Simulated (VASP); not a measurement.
The system is TiPt.

```xyz
2
Lattice="3.1472 0.0000 0.0000 0.0000 3.1472 0.0000 0.0000 0.0000 3.1472" Properties=species:S:1:pos:R:3 pbc="T T T"
Ti    1.5736    1.5736    1.5736
Pt    0.0000    0.0000    0.0000
```

The cell comes from a database or a generator and needn't be the stable form of this composition.

The cell isn't the ideal one: cell and atoms relaxed from 0.97 times the given volume, LAPW in place of PAW files.

```yaml
Program: VASP 6.6.1
Task: relaxation of cell and atoms
Functional: PBE
Potentials_or_basis: VASP PAW PBE potentials, release 64 (Ti_sv, Pt)
Cutoff: 600 eV
k_mesh: 10 × 10 × 10
Occupations: fermi-dirac, width 0.05 eV
Spin: no spin polarisation
```

At the start: pressure 6.0 GPa; volume 15.59 Å³/atom.

Problem. Where does the relaxation end?

Solution. Over 4 steps the energy falls by 8.9 meV/atom and the volume is 16.07 Å³/atom (+3.1 %); space group Pm-3m (No. 221, to 0.05 Å).

The path:
```
step  energy change (eV)  largest force (eV/Å)  pressure (GPa)  volume (Å³)
   1              0.0000                0.0000            6.02        31.17
   2              0.0315                0.0000           -8.59        33.89
   3             -0.0177                0.0000           -0.08        32.16
   4             -0.0178                0.0000           -0.04        32.14
```

Final structure:
```yaml
crystal:
  lattice:
    - [3.17931, 0.00000, 0.00000]
    - [0.00000, 3.17931, 0.00000]
    - [0.00000, 0.00000, 3.17931]
  atoms:
    - { symbol: Ti, position: [0.50000, 0.50000, 0.50000] }
    - { symbol: Pt, position: [0.00000, 0.00000, 0.00000] }
```

Run time: the PBE cell relaxation behind this (2 atoms in its input) took 75 s of wall time on one MPI rank of Intel Xeon Platinum 8488C (Sapphire Rapids). The command was `mpirun -np 1 vasp_std > vasp.out`. The host was shared with other jobs.
